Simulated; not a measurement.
The following input was run with an electronic-structure code.

```yaml
crystal:
  lattice:
    - [3.9332707229, 0.0, 0.0]
    - [-1.9666353615, 7.277668167, 0.0]
    - [0.0, 0.0, 27.7524253086]
  atoms:
    - { symbol: Al, position: [0.5758151707, 0.1516303415, 0.2702466511] }
    - { symbol: Ti, position: [0.7603352314, 0.5206704629, 0.2929036543] }
    - { symbol: Al, position: [0.955343355, 0.91068671, 0.3119316365] }
    - { symbol: Al, position: [0.1516303415, 0.303260683, 0.3305171137] }
    - { symbol: Al, position: [0.3479173279, 0.6958346559, 0.3491025909] }
    - { symbol: Ti, position: [0.5429254515, 0.085850903, 0.3681305732] }
    - { symbol: Al, position: [0.7274455122, 0.4548910244, 0.3907875764] }
    - { symbol: Ti, position: [0.9119655729, 0.8239311458, 0.4134445796] }
    - { symbol: Al, position: [0.1069736965, 0.213947393, 0.4324725618] }
    - { symbol: Al, position: [0.303260683, 0.6065213659, 0.451058039] }
    - { symbol: Al, position: [0.4995476694, 0.9990953388, 0.4696435162] }
    - { symbol: Ti, position: [0.694555793, 0.389111586, 0.4886714984] }
    - { symbol: Al, position: [0.8790758537, 0.7581517074, 0.5113285016] }
    - { symbol: Ti, position: [0.0635959144, 0.1271918288, 0.5339855048] }
    - { symbol: Al, position: [0.258604038, 0.5172080759, 0.553013487] }
    - { symbol: Al, position: [0.4548910244, 0.9097820489, 0.5715989642] }
    - { symbol: Al, position: [0.6511780109, 0.3023560218, 0.5901844414] }
    - { symbol: Ti, position: [0.8461861345, 0.6923722689, 0.6092124236] }
    - { symbol: Al, position: [0.0307061952, 0.0614123903, 0.6318694268] }
    - { symbol: Ti, position: [0.2152262559, 0.4304525117, 0.65452643] }
    - { symbol: Al, position: [0.4102343794, 0.8204687589, 0.6735544123] }
    - { symbol: Al, position: [0.6065213659, 0.2130427318, 0.6921398895] }
    - { symbol: Al, position: [0.8028083524, 0.6056167047, 0.7107253667] }
    - { symbol: Ti, position: [0.9978164759, 0.9956329519, 0.7297533489] }
basis:
  ecutwfc: 420
kpoints:
  mp_grid: { grid: [9, 5, 1] }
hamiltonian:
  xc: pbe
scf:
  occupations: { method: gaussian, width: 0.1 }
output:
  forces: true
  eigenvalues: true
  write_density: true
  write_potential: true
  elf: true
  volumetric_format: npy
relax:
  adjacent_minimum: "off"
  f_tol: 0.02
  max_steps: 60
efield:
  axis: 3
  dipole_correction: true
  ramp_width: 0.04
```

Command:
```bash
dft run input.yaml --threads 2 --pin off --max-ram 5120MiB --backend cpu --events-out ev --progress --plain --runs-dir out
```

Computed with DFT PBE, scalar-relativistic, plane waves, PAW.

From the run's log, abridged:

```
Warning: crystal.symmetry: narrowed to the stabiliser of the k-point mesh — unitary ops 2 → 1; excluded 1 operation that carries a point of the 9×5×1 mesh (shift [0, 0, 0]) off the mesh (the run samples exactly the mesh kpoints.mp_grid names, as under crystal.symmetry.detect: false, and its converged state has the mesh's symmetry, not the crystal's; ε∞, the Born charges and the force constants of a linear response (`dielectric:` by the response, `phonons.method: dfpt`) are averaged over those of the crystal's operations that the state keeps within a tolerance, where `mesh_tensors`, `unaveraged_element` or `gamma_mean_max_change_ev_ang2` stands beside them; a row that `dielectric.field_direct ...
Pseudopotentials: kind: paw
Pseudopotential: Al, paw, valence charge 3, recommended cutoff 420 eV (normal)
Pseudopotential: Ti, paw, valence charge 12, recommended cutoff 420 eV (normal)
Functional definition: PBE
Crystal: 24 atoms, lattice volume = 794.414 Å³
Basis set: ecut = 420 eV, 15567 PW (Γ), exchange–correlation on 54×108×384 points (8 copies of the dense FFT grid, shifted against one another)
Bands: 96, of which v1, the nominal top of the filled ones, is band 72 counted from 1 (71 counted from 0)
Symmetry: 1 space group operations
k-points: 23 of 45 (time reversal used)
Initial density: superposition of atomic densities (neutral atoms: chi_scale 0, normalization atom), corrected by the library's trained network
Initial wavefunctions: pseudopotential atomic-orbital guess
Functional: x = pbe(κ = 0.804, μ = 0.21951497), c = pbe(β = 0.06672455)
SCF iter   1: F=—  HF=-28600.096130 eV  |F-HF|=—  |Δ(HF+E_count)|=         —  Δρ=3.88e-3  dr2=2.02e0  ethr=1.77e-3  p=0.074 e·Å  D=1.70e-2 V/Å  ΔV_dip=-0.47 eV  dr2_dipole=1.31e0  V_vac-E_F(+/−)=3.46/3.93 eV  ⟨swp⟩=8.8  Hψ=11021  notcnv=0
efield: sawtooth ramp at fractional position 0.9800 (placed from the atoms, in the widest stretch of the axis that holds none; the zero of the levels goes with the place), width 0.0400; the density the first Hamiltonian is built on has a dipole p = 0.074 e·Å; the dipole correction subtracts the counter field D = 1.70e-2 V/Å, which shifts the + side's vacuum level by -0.47 eV against the − side's; the planar-averaged density in the ramp window peaks in size at 6.2e-6 e/Å³
SCF iter   2: F=—  HF=-28600.061775 eV  |F-HF|=—  |Δ(HF+E_count)|=   3.44e-2  Δρ=1.66e-3  dr2=5.42e-2  ethr=1.40e-3  p=0.131 e·Å  D=2.99e-2 V/Å  ΔV_dip=-0.83 eV  dr2_dipole=1.65e-2  V_vac-E_F(+/−)=3.29/4.12 eV  ⟨swp⟩=1.4  Hψ=2583  notcnv=0  defer=4
SCF iter   3: F=—  HF=-28600.062347 eV  |F-HF|=—  |Δ(HF+E_count)|=   5.72e-4  Δρ=6.27e-4  dr2=3.29e-3  ethr=3.77e-5  p=0.136 e·Å  D=3.10e-2 V/Å  ΔV_dip=-0.86 eV  dr2_dipole=6.31e-5  V_vac-E_F(+/−)=3.28/4.15 eV  ⟨swp⟩=2.5  Hψ=3157  notcnv=0  defer=36
SCF iter   4: F=—  HF=-28600.061990 eV  |F-HF|=—  |Δ(HF+E_count)|=   3.57e-4  Δρ=2.26e-4  dr2=1.14e-3  ethr=2.28e-6  p=0.139 e·Å  D=3.18e-2 V/Å  ΔV_dip=-0.88 eV  dr2_dipole=8.12e-5  V_vac-E_F(+/−)=3.27/4.16 eV  ⟨swp⟩=2.3  Hψ=3537  notcnv=0  defer=22
SCF iter   5: F=—  HF=-28600.061989 eV  |F-HF|=—  |Δ(HF+E_count)|=   1.13e-6  Δρ=9.40e-5  dr2=2.06e-4  ethr=7.91e-7  p=0.141 e·Å  D=3.22e-2 V/Å  ΔV_dip=-0.89 eV  dr2_dipole=1.44e-5  V_vac-E_F(+/−)=3.27/4.16 eV  ⟨swp⟩=2.3  Hψ=2454  notcnv=0  defer=17
SCF iter   6: F=—  HF=-28600.061992 eV  |F-HF|=—  |Δ(HF+E_count)|=   2.94e-6  Δρ=2.10e-5  dr2=1.95e-5  ethr=1.43e-7  p=0.142 e·Å  D=3.24e-2 V/Å  ΔV_dip=-0.90 eV  dr2_dipole=3.00e-7  V_vac-E_F(+/−)=3.27/4.17 eV  ⟨swp⟩=2.0  Hψ=2432  notcnv=0  defer=14
SCF iter   7: F=-28600.061993 eV  HF=-28600.061993 eV  |F-HF|=3.06e-7  |Δ(HF+E_count)|=   1.12e-6  Δρ=7.21e-6  dr2=8.28e-7  ethr=6.94e-9  p=0.143 e·Å  D=3.26e-2 V/Å  ΔV_dip=-0.90 eV  dr2_dipole=2.23e-8  V_vac-E_F(+/−)=3.27/4.17 eV  ⟨swp⟩=27.3  Hψ=24480  notcnv=0
SCF 1 converged in 7 iterations: F = -28600.061993 eV  dr2 = 8.28e-7
relax step   1: F+E_penalty+E_count = -28600.06199261 eV  Δ(F+E_penalty+E_count) = +0.000e0 eV  max|allowed force component| = 1.056e0 eV/Å  Δτ_max = 0.0000 Å  (7 SCF iters, dr2 threshold 1.00e-5 eV, accepted)
Initial density: handed on by an earlier stage of this run
Initial wavefunctions: those handed on with the density
SCF iter   1: F=—  HF=-28600.434346 eV  |F-HF|=—  |Δ(HF+E_count)|=         —  Δρ=9.62e-3  dr2=2.90e0  ethr=1.61e-3  p=0.143 e·Å  D=3.26e-2 V/Å  ΔV_dip=-0.90 eV  dr2_dipole=2.05e-1  V_vac-E_F(+/−)=3.33/4.23 eV  ⟨swp⟩=1.0  Hψ=7142  notcnv=0  defer=262
efield: sawtooth ramp at fractional position 0.9800 (handed on by an earlier solve), width 0.0400; the density the first Hamiltonian is built on has a dipole p = 0.143 e·Å; the dipole correction subtracts the counter field D = 3.26e-2 V/Å, which shifts the + side's vacuum level by -0.90 eV against the − side's; the planar-averaged density in the ramp window peaks in size at 2.4e-6 e/Å³
SCF iter   2: F=—  HF=-28600.358705 eV  |F-HF|=—  |Δ(HF+E_count)|=   7.56e-2  Δρ=3.72e-3  dr2=3.95e-1  ethr=1.61e-3  p=0.131 e·Å  D=2.99e-2 V/Å  ΔV_dip=-0.83 eV  dr2_dipole=8.95e-4  V_vac-E_F(+/−)=3.38/4.21 eV  ⟨swp⟩=3.0  Hψ=2959  notcnv=0  defer=269
SCF iter   3: F=—  HF=-28600.334387 eV  |F-HF|=—  |Δ(HF+E_count)|=   2.43e-2  Δρ=9.15e-4  dr2=2.35e-2  ethr=2.75e-4  p=0.124 e·Å  D=2.83e-2 V/Å  ΔV_dip=-0.78 eV  dr2_dipole=1.83e-3  V_vac-E_F(+/−)=3.44/4.23 eV  ⟨swp⟩=2.0  Hψ=3318  notcnv=0  defer=282
SCF iter   4: F=—  HF=-28600.332837 eV  |F-HF|=—  |Δ(HF+E_count)|=   1.55e-3  Δρ=2.53e-4  dr2=1.91e-3  ethr=1.63e-5  p=0.121 e·Å  D=2.75e-2 V/Å  ΔV_dip=-0.76 eV  dr2_dipole=3.29e-4  V_vac-E_F(+/−)=3.47/4.23 eV  ⟨swp⟩=2.0  Hψ=2990  notcnv=0  defer=289
SCF iter   5: F=—  HF=-28600.332929 eV  |F-HF|=—  |Δ(HF+E_count)|=   9.19e-5  Δρ=5.76e-5  dr2=6.97e-5  ethr=1.33e-6  p=0.118 e·Å  D=2.69e-2 V/Å  ΔV_dip=-0.75 eV  dr2_dipole=1.32e-5  V_vac-E_F(+/−)=3.48/4.23 eV  ⟨swp⟩=2.0  Hψ=2606  notcnv=0  defer=289
SCF iter   6: F=-28600.332941 eV  HF=-28600.332946 eV  |F-HF|=5.18e-6  |Δ(HF+E_count)|=   1.76e-5  Δρ=2.38e-5  dr2=1.14e-5  ethr=4.84e-8  p=0.118 e·Å  D=2.69e-2 V/Å  ΔV_dip=-0.75 eV  dr2_dipole=1.49e-6  V_vac-E_F(+/−)=3.49/4.23 eV  ⟨swp⟩=27.8  Hψ=26157  notcnv=0
SCF 2 converged in 6 iterations: F = -28600.332941 eV  dr2 = 1.14e-5
relax step   2: F+E_penalty+E_count = -28600.33294104 eV  Δ(F+E_penalty+E_count) = -2.709e-1 eV  max|allowed force component| = 3.438e-1 eV/Å  Δτ_max = 0.1949 Å  (6 SCF iters, dr2 threshold 6.97e-5 eV, accepted)
SCF iter   1: F=—  HF=-28600.371984 eV  |F-HF|=—  |Δ(HF+E_count)|=         —  Δρ=2.23e-3  dr2=1.04e-1  ethr=7.14e-5  p=0.118 e·Å  D=2.69e-2 V/Å  ΔV_dip=-0.75 eV  dr2_dipole=3.31e-3  V_vac-E_F(+/−)=3.48/4.23 eV  ⟨swp⟩=1.9  Hψ=5832  notcnv=0  defer=299
efield: sawtooth ramp at fractional position 0.9800 (handed on by an earlier solve), width 0.0400; the density the first Hamiltonian is built on has a dipole p = 0.118 e·Å; the dipole correction subtracts the counter field D = 2.69e-2 V/Å, which shifts the + side's vacuum level by -0.75 eV against the − side's; the planar-averaged density in the ramp window peaks in size at 2.5e-6 e/Å³
SCF iter   2: F=—  HF=-28600.363959 eV  |F-HF|=—  |Δ(HF+E_count)|=   8.02e-3  Δρ=1.12e-3  dr2=3.43e-2  ethr=7.14e-5  p=0.116 e·Å  D=2.63e-2 V/Å  ΔV_dip=-0.73 eV  dr2_dipole=4.86e-3  V_vac-E_F(+/−)=3.50/4.23 eV  ⟨swp⟩=2.0  Hψ=3409  notcnv=0  defer=299
SCF iter   3: F=—  HF=-28600.361548 eV  |F-HF|=—  |Δ(HF+E_count)|=   2.41e-3  Δρ=2.89e-4  dr2=2.11e-3  ethr=2.38e-5  p=0.118 e·Å  D=2.69e-2 V/Å  ΔV_dip=-0.75 eV  dr2_dipole=1.31e-7  V_vac-E_F(+/−)=3.48/4.23 eV  ⟨swp⟩=2.0  Hψ=3372  notcnv=0  defer=299
SCF iter   4: F=—  HF=-28600.361446 eV  |F-HF|=—  |Δ(HF+E_count)|=   1.02e-4  Δρ=8.25e-5  dr2=7.71e-5  ethr=1.46e-6  p=0.118 e·Å  D=2.69e-2 V/Å  ΔV_dip=-0.75 eV  dr2_dipole=3.27e-7  V_vac-E_F(+/−)=3.48/4.23 eV  ⟨swp⟩=2.0  Hψ=3738  notcnv=0  defer=299
SCF iter   5: F=-28600.361441 eV  HF=-28600.361442 eV  |F-HF|=2.69e-7  |Δ(HF+E_count)|=   4.56e-6  Δρ=2.07e-5  dr2=7.17e-6  ethr=5.13e-9  p=0.118 e·Å  D=2.69e-2 V/Å  ΔV_dip=-0.75 eV  dr2_dipole=4.31e-7  V_vac-E_F(+/−)=3.48/4.23 eV  ⟨swp⟩=25.2  Hψ=25415  notcnv=0
SCF iter   6: F=-28600.361445 eV  HF=-28600.361445 eV  |F-HF|=3.17e-7  |Δ(HF+E_count)|=   3.45e-6  Δρ=8.26e-6  dr2=1.20e-6  ethr=4.98e-9  p=0.118 e·Å  D=2.69e-2 V/Å  ΔV_dip=-0.75 eV  dr2_dipole=4.01e-8  V_vac-E_F(+/−)=3.48/4.23 eV  ⟨swp⟩=12.2  Hψ=18471  notcnv=0
SCF 3 converged in 6 iterations: F = -28600.361445 eV  dr2 = 1.20e-6
relax step   3: F+E_penalty+E_count = -28600.36144482 eV  Δ(F+E_penalty+E_count) = -2.850e-2 eV  max|allowed force component| = 5.283e-2 eV/Å  Δτ_max = 0.0664 Å  (6 SCF iters, dr2 threshold 7.39e-6 eV, accepted)
SCF iter   1: F=—  HF=-28600.363450 eV  |F-HF|=—  |Δ(HF+E_count)|=         —  Δρ=9.22e-4  dr2=4.19e-2  ethr=2.06e-5  p=0.118 e·Å  D=2.69e-2 V/Å  ΔV_dip=-0.75 eV  dr2_dipole=4.64e-3  V_vac-E_F(+/−)=3.48/4.22 eV  ⟨swp⟩=2.0  Hψ=3653  notcnv=0  defer=44
efield: sawtooth ramp at fractional position 0.9800 (handed on by an earlier solve), width 0.0400; the density the first Hamiltonian is built on has a dipole p = 0.118 e·Å; the dipole correction subtracts the counter field D = 2.69e-2 V/Å, which shifts the + side's vacuum level by -0.75 eV against the − side's; the planar-averaged density in the ramp window peaks in size at 2.5e-6 e/Å³
SCF iter   2: F=—  HF=-28600.362412 eV  |F-HF|=—  |Δ(HF+E_count)|=   1.04e-3  Δρ=3.48e-4  dr2=4.31e-3  ethr=2.06e-5  p=0.119 e·Å  D=2.72e-2 V/Å  ΔV_dip=-0.75 eV  dr2_dipole=3.69e-4  V_vac-E_F(+/−)=3.47/4.22 eV  ⟨swp⟩=1.0  Hψ=2553  notcnv=0  defer=45
SCF iter   3: F=—  HF=-28600.362264 eV  |F-HF|=—  |Δ(HF+E_count)|=   1.48e-4  Δρ=9.39e-5  dr2=3.18e-4  ethr=3.00e-6  p=0.119 e·Å  D=2.70e-2 V/Å  ΔV_dip=-0.75 eV  dr2_dipole=3.69e-6  V_vac-E_F(+/−)=3.47/4.22 eV  ⟨swp⟩=2.3  Hψ=2495  notcnv=0  defer=45
SCF iter   4: F=—  HF=-28600.362249 eV  |F-HF|=—  |Δ(HF+E_count)|=   1.54e-5  Δρ=2.09e-5  dr2=1.14e-5  ethr=2.21e-7  p=0.119 e·Å  D=2.70e-2 V/Å  ΔV_dip=-0.75 eV  dr2_dipole=1.92e-9  V_vac-E_F(+/−)=3.47/4.22 eV  ⟨swp⟩=1.8  Hψ=2610  notcnv=0  defer=45
SCF iter   5: F=—  HF=-28600.362315 eV  |F-HF|=—  |Δ(HF+E_count)|=   6.58e-5  Δρ=4.81e-6  dr2=2.86e-7  ethr=7.89e-9  p=0.118 e·Å  D=2.70e-2 V/Å  ΔV_dip=-0.75 eV  dr2_dipole=6.76e-8  V_vac-E_F(+/−)=3.47/4.22 eV  ⟨swp⟩=2.2  Hψ=3117  notcnv=0  defer=45
SCF iter   6: F=-28600.362315 eV  HF=-28600.362315 eV  |F-HF|=1.07e-9  |Δ(HF+E_count)|=   2.55e-7  Δρ=1.61e-6  dr2=4.20e-8  ethr=6.94e-11  p=0.118 e·Å  D=2.70e-2 V/Å  ΔV_dip=-0.75 eV  dr2_dipole=2.86e-9  V_vac-E_F(+/−)=3.47/4.22 eV  ⟨swp⟩=19.4  Hψ=18775  notcnv=0
SCF 4 converged in 6 iterations: F = -28600.362315 eV  dr2 = 4.20e-8
relax step   4: F+E_penalty+E_count = -28600.36231506 eV  Δ(F+E_penalty+E_count) = -8.702e-4 eV  max|allowed force component| = 1.047e-2 eV/Å  Δτ_max = 0.0105 Å  (6 SCF iters, accepted)
WARN: The output density's exchange-correlation potential varies sharply where the density is thin. Do not read a vacuum level from v_tot or v_xc, or from such a field of the output density. On a cell that repeats whose density bears no net charge and no dipole along the vacuum's axis use v_es (v_loc + v_h of the components); under efield.dipole_correction with no amplitude use v_es + v_field, which holds any external_charges[].barrier, or the levels of the report's work_function block, which leave it out; under a non-zero efield.amplitude the vacuum is tilted and has no level; on a cell that repeats and bears such a dipole with no correction it is tilted too, and efield.dipole_correction wi ...
SCF converged after 6 iterations
Free energy (F): -28600.362315 eV
Harris-Foulkes:  -28600.362315 eV  (|F-HF|=1.07e-9)
Internal energy: -28600.282563 eV  (E = F + TS)
E sigma→0 (E₀):  -28600.322439 eV
Entropy (-TS):   -0.079752 eV (-3.323 meV/atom)
Fermi energy:    2.988095 eV
Dipole field:    D = 0.026937 V/Å  (p = 0.118259 e·Å, saw-weighted, corrected)
Work function:   Φ+ = 3.4749 eV   Φ− = 4.2225 eV
Levels:          The Fermi level and band energies are counted from a zero that moves with the ramp; work functions are not
--- Per-component energies (eV) ---
  E_band       = -2321.377086
  E_kinetic    = 2542.332380
  E_local      = -90687.376453  (includes V_loc(G=0)·N_el)
  E_nonlocal   = 241.895559
  E_hartree    = 44225.009786
  E_xc         = -1411.923205
  E_vxc        = -1433.775700  (∫ρ·V_xc dr)
  E_paw        = -15865.067588  (= ΣΔE_a)
  E_vpaw       = -1433.805075  (= ΣTr[D̂ρ^β])
  E_aug_tail   = 0.000950  (compensation charges beyond the density's cutoff)
  E_efield     = 0.001593  (sawtooth field / dipole correction)
  E_vefield    = -0.673424  (∫n·V_field dr)
  E_ewald      = 32354.844417
  E_smearing   = -0.079752  (= −TS)
--- Forces (eV/Å), atoms counted from 1 ---
  atom   1  Al    -0.00001854     0.00087409    -0.00061684
  atom   2  Ti    -0.00008647     0.00470458     0.00605047
  atom   3  Al     0.00007492     0.00411936    -0.00126029
  atom   4  Al     0.00001524    -0.00079588    -0.00307087
  atom   5  Al    -0.00004000    -0.00356490    -0.00049132
  atom   6  Ti    -0.00000117    -0.00405409    -0.00431028
  atom   7  Al    -0.00001179     0.00009117    -0.00433541
  atom   8  Ti     0.00001382     0.00256499     0.00612969
  atom   9  Al     0.00003854    -0.00234776    -0.00214201
  atom  10  Al     0.00000898     0.00133753     0.00045399
  atom  11  Al    -0.00002380    -0.00205331    -0.00103373
  atom  12  Ti     0.00002909     0.00040864    -0.00531604
  atom  13  Al    -0.00001783     0.00145280    -0.00240427
  atom  14  Ti    -0.00011951    -0.00316981     0.00539945
  atom  15  Al     0.00005536     0.00005115    -0.00201366
  atom  16  Al     0.00002495     0.00165727    -0.00322978
  atom  17  Al    -0.00004283    -0.00320015     0.00132574
  atom  18  Ti     0.00014838     0.00757807    -0.00482863
  atom  19  Al     0.00007027    -0.00032741     0.00870852
  atom  20  Ti    -0.00004251    -0.00575317     0.00260500
  atom  21  Al     0.00000328     0.00830702     0.00292272
  atom  22  Al    -0.00005939    -0.00376473    -0.00245178
  atom  23  Al    -0.00007374     0.00639614     0.00681205
  atom  24  Ti     0.00006056    -0.01046471    -0.00287348
--- Band table (eV; the first three rows and the last of 23) ---
  k-point 0: bands = ["-54.0819", "-54.0168", "-53.7997", "-53.7696", "-53.7675", "-53.7182", "-53.6947", "-53.6915", "-30.5886", "-30.5181", "-30.2854", "-30.2811", "-30.2492", "-30.1709", "-30.1429", "-30.1352", "-30.1108", "-30.0927", "-30.0894", "-30.0824", "-30.0628", "-30.0624", "-30.0583", "-30.0252", "-30.0213", "-30.0170", "-29.9835", "-29.9514", "-29.9323", "-29.9241", "-29.8993", "-29.8865", "-6.7791", "-6.1450", "-5.3669", "-4.3590", "-4.0038", "-3.9478", "-3.5408", "-3.3099", "-2.7627", "-2.4263", "-1.8421", "-1.5355", "-1.3751", "-0.7090", "-0.3760", "0.0997", "0.6019", "0.9636", "1.0128", "1.1570", "1.1603", "1.2401", "1.3262", "1.4469", "1.4599", "1.5907", "1.7770", "1.9763", ...
  k-point 1: bands = ["-54.0819", "-54.0168", "-53.7997", "-53.7696", "-53.7675", "-53.7182", "-53.6947", "-53.6915", "-30.5886", "-30.5181", "-30.2854", "-30.2811", "-30.2492", "-30.1710", "-30.1429", "-30.1351", "-30.1108", "-30.0926", "-30.0894", "-30.0824", "-30.0628", "-30.0625", "-30.0580", "-30.0254", "-30.0213", "-30.0170", "-29.9835", "-29.9515", "-29.9323", "-29.9241", "-29.8995", "-29.8864", "-6.6743", "-6.0557", "-5.3593", "-4.7332", "-4.4151", "-4.0252", "-3.3814", "-3.1936", "-2.7258", "-2.3266", "-1.7921", "-1.1210", "-1.0240", "-0.8026", "-0.2909", "0.2381", "0.3912", "0.6834", "1.0320", "1.0912", "1.2111", "1.2574", "1.4004", "1.4347", "1.5464", "1.5671", "1.7532", "1.9324", ...
  k-point 2: bands = ["-54.0819", "-54.0168", "-53.7997", "-53.7696", "-53.7675", "-53.7182", "-53.6947", "-53.6915", "-30.5886", "-30.5181", "-30.2854", "-30.2811", "-30.2491", "-30.1711", "-30.1430", "-30.1350", "-30.1108", "-30.0924", "-30.0894", "-30.0824", "-30.0628", "-30.0625", "-30.0575", "-30.0257", "-30.0212", "-30.0170", "-29.9835", "-29.9516", "-29.9323", "-29.9241", "-29.8997", "-29.8863", "-6.3910", "-5.9411", "-5.5418", "-5.0198", "-4.7411", "-4.1891", "-3.6364", "-3.2375", "-2.4907", "-1.9587", "-1.4984", "-0.8645", "-0.6334", "-0.5188", "-0.0582", "0.2046", "0.3563", "0.5766", "0.7522", "1.0180", "1.1430", "1.2986", "1.3117", "1.4153", "1.4981", "1.5242", "1.6436", "1.7753", ...
  k-point 22: bands = ["-54.0812", "-54.0161", "-53.7913", "-53.7745", "-53.7650", "-53.7066", "-53.7017", "-53.6978", "-30.5872", "-30.5167", "-30.3017", "-30.2972", "-30.2475", "-30.1599", "-30.1426", "-30.1381", "-30.1215", "-30.1096", "-30.0975", "-30.0974", "-30.0771", "-30.0749", "-30.0671", "-30.0455", "-30.0403", "-30.0283", "-29.9749", "-29.9481", "-29.9115", "-29.9047", "-29.9006", "-29.8926", "-4.9441", "-4.3698", "-3.7334", "-3.4193", "-3.1917", "-2.8661", "-2.7187", "-2.5218", "-2.3538", "-2.2935", "-2.1527", "-1.8883", "-1.7252", "-1.5799", "-1.4004", "-1.2777", "-0.5662", "-0.4917", "-0.1787", "0.0903", "0.3116", "0.4401", "0.5432", "0.8676", "0.9508", "1.1548", "1.2991", "1.4 ...
--- Relaxed structure (4 steps of the walk, 4 accepted, 0 SCFs on fresh bases) ---
  F+E_penalty+E_count = -28600.36231506 eV   max|allowed force component| = 1.047e-2 eV/Å
  atoms:
    - { symbol: Al, position: [0.57752757, 0.15506609, 0.27109716] }
    - { symbol: Ti, position: [0.76086839, 0.52166903, 0.29664375] }
    - { symbol: Al, position: [0.95857537, 0.91690960, 0.30830807] }
    - { symbol: Al, position: [0.15045752, 0.30089161, 0.32798099] }
    - { symbol: Al, position: [0.35093089, 0.70196700, 0.34628149] }
    - { symbol: Ti, position: [0.54368754, 0.08750794, 0.37145819] }
    - { symbol: Al, position: [0.72767138, 0.45531069, 0.39118617] }
    - { symbol: Ti, position: [0.91294623, 0.82586816, 0.41124919] }
    - { symbol: Al, position: [0.10811475, 0.21631042, 0.43301708] }
    - { symbol: Al, position: [0.30432701, 0.60868948, 0.45037693] }
    - { symbol: Al, position: [0.49971312, 0.99940596, 0.47061803] }
    - { symbol: Ti, position: [0.69371826, 0.38756254, 0.48835280] }
    - { symbol: Al, position: [0.87957077, 0.75914583, 0.51108974] }
    - { symbol: Ti, position: [0.06490786, 0.12963666, 0.53493893] }
    - { symbol: Al, position: [0.25836544, 0.51673782, 0.55234177] }
    - { symbol: Al, position: [0.45468118, 0.90933733, 0.57188721] }
    - { symbol: Al, position: [0.65067884, 0.30131430, 0.59070689] }
    - { symbol: Ti, position: [0.84471831, 0.68949432, 0.60976148] }
    - { symbol: Al, position: [0.03132351, 0.06263395, 0.63215318] }
    - { symbol: Ti, position: [0.21328843, 0.42642624, 0.65330688] }
    - { symbol: Al, position: [0.40691452, 0.81390180, 0.67401267] }
    - { symbol: Al, position: [0.60902339, 0.21809543, 0.69848615] }
    - { symbol: Al, position: [0.80180003, 0.60354020, 0.71096142] }
    - { symbol: Ti, position: [0.99074939, 0.98169712, 0.72458589] }
```

The relaxation met its thresholds.

Time: 3.1 min on 2 threads of AMD EPYC 9R45 96-Core Processor (Zen 5), with other jobs on the host, peak memory 2.1 GiB.